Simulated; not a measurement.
Sb: the effect of functional

Crystal: Sb.

```xyz
1
Lattice="-1.8331 1.8331 1.8331 1.8331 -1.8331 1.8331 1.8331 1.8331 -1.8331" Properties=species:S:1:pos:R:3 pbc="T T T"
Sb    0.0000    0.0000    0.0000
```

This isn't the form of Sb at room conditions, which is rhombohedral.

The cell isn't the ideal one: volume scaled by 0.94.

Alike in all runs:

* Program: an electronic-structure code
* Task: single point
* Potentials or basis: all-electron LAPW, scalar-relativistic
* Cutoff: 182 eV (chosen from the basis error)
* Basis error allowed: 0.001 eV/atom
* k mesh: 10 × 10 × 10
* Occupations: fermi-dirac, width 0.05 eV
* Spin: no spin polarisation

```csv
functional,pressure (GPa)
LDA,3.4
PBEsol,?
r2SCAN,7.5
```

Task: What does the run with functional PBEsol give?

Result: Pressure 4.7 GPa.

Wall-clock times: PBEsol single point, 1.2 s; LDA single point, 1.3 s; r2SCAN single point, 1.8 s. They ran on one thread of AMD EPYC 9R45 (Zen 5). Each time covers all that its run computed. The hosts were shared with other jobs. The program was a development build.
